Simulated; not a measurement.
# Magnetic order of RbVCl₃ at several levels

```
Rb V Cl
1.0
     7.05100    0.00000    0.00000
    -3.52550    6.10635    0.00000
     0.00000    0.00000    5.98500
Rb V Cl
2 2 6
Direct
  0.33333 0.66667 0.75000
  0.66667 0.33333 0.25000
  0.00000 0.00000 0.00000
  0.00000 0.00000 0.50000
  0.16400 0.32800 0.25000
  0.83600 0.16400 0.75000
  0.67200 0.83600 0.25000
  0.83600 0.67200 0.75000
  0.16400 0.83600 0.25000
  0.32800 0.16400 0.75000
```

The same starts (parallel, antiparallel patterns that fit this cell, and no moments) were run with plane-wave PAW DFT (atoms fixed, collinear spin, no spin-orbit coupling; 5×5×5 Γ-centred mesh, fermi-dirac occupations of width 0.050 eV) at these levels: r2SCAN, 500 eV; r2SCAN with U_eff = 1.0 eV on V d (all-electron-ortho-atomic projectors), 500 eV.

Problem. How do order, exchange and moments depend on the level?

Solution. The runs give, at zero smearing:

| level | lowest state | mean moment on V (μB) | parallel less best compensated antiparallel (meV per V) | gain over no moments (meV per V) |
| --- | --- | --- | --- | --- |
| r2SCAN | antiparallel, compensated | 2.41 | +170 | 2211 |
| r2SCAN + U | antiparallel, compensated | 2.45 | +136 | 2877 |

Site moments are taken in small spheres that don't touch (radius about 0.4 of the atom's shortest bond), so those of the magnetic atoms read low. Both levels favour antiparallel moments: the difference runs from +136 to +170 meV per V.

The cell is that of a Crystallography Open Database entry, unchanged.

Caveats: only orders that fit this cell were tried, so the true order may need a larger cell or canted moments; atoms and cell are held at the entry's values; differences under about 5 meV per magnetic atom weren't tested against a denser mesh or another U, and are taken as unresolved; the U is a value in common use, not computed for this crystal; the state without moments isn't the paramagnet, so the last column is no ordering energy, and a U inflates it.
